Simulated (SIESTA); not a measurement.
# WN2 under changes of volume

One of the cells (9.578 Å³/atom); the others are scaled copies at fixed shape and fractional positions:

```
CELL_PARAMETERS angstrom
2.91641 0.00000 0.00000
-1.45821 2.52569 0.00000
0.00000 0.00000 3.90111
ATOMIC_POSITIONS crystal
W 0.66667 0.33333 0.50000
N 0.00000 0.00000 0.18175
N 0.00000 0.00000 0.81825
```

The cell comes from a database or a generator and needn't be the stable form of this composition.

```yaml
Program: SIESTA 5.4.2
Functional: PBEsol
Potentials_or_basis: PseudoDojo 0.4 standard (PBEsol files)
Basis: DZP (energy shift 0.003 Ry; two zetas on semicore shells)
Grid_cutoff: 800 Ry
Energy_shift: 0.003 Ry
k_mesh: 10 × 10 × 7
Occupations: fermi-dirac, width 0.05 eV
Spin: no spin polarisation
```

```tsv
volume (Å³/atom)	energy over the lowest point (meV/atom)	pressure (GPa)	gap on the mesh (eV)	largest force (eV/Å)
9.004	55.17	29.9	1.63	0.125
9.195	25.61	19.7	1.61	0.037
9.387	7.63	10.6	1.59	0.046
9.578	0.00	2.4	1.56	0.123
9.770	1.67	-5.1	1.54	0.198
9.962	?	?	?	?
10.153	29.55	-17.8	1.41	0.322
```

Question: What does the run at 9.962 Å³/atom give?

Answer: Energy over the lowest point 11.84 meV/atom; pressure -11.8 GPa; gap on the mesh 1.48 eV; largest force 0.262 eV/Å.

Worked out: A Birch-Murnaghan fit of order 3 (a polynomial in V^(-2/3)) to the other rows has its minimum at 9.64 Å³/atom with B0 = V·E''(V) = 381 GPa and B' = 4.3 at fixed shape and positions, which overstates the stiffness. It gives 11.87 meV/atom at 9.962 Å³/atom, against the run's 11.84, and -dE/dV = -11.8 GPa, against -11.8. A parabola through the other rows of the gap, of slope -2.85 eV per unit of ln V there, gives 1.47 eV, against the run's 1.48.

Energies are extrapolated to zero smearing.

Caveats: short orbitals over semicore shells can move pressures by several GPa; spin-orbit coupling is left out, which moves the levels of the heavy elements; an odd mesh through Γ misses points on the zone boundary, where band edges often lie; the basis of atomic orbitals isn't converged, which shifts pressures, moduli and gaps.

Run times: 7 timed runs behind this (PBEsol single point; inputs of 3 atoms) took 70 to 88 s of wall time each (median 81 s), on one thread of Arm Neoverse V1. Launch command of the longest: `siesta < WN2.fdf > WN2.out 2>&1`. The hosts were shared with other jobs.
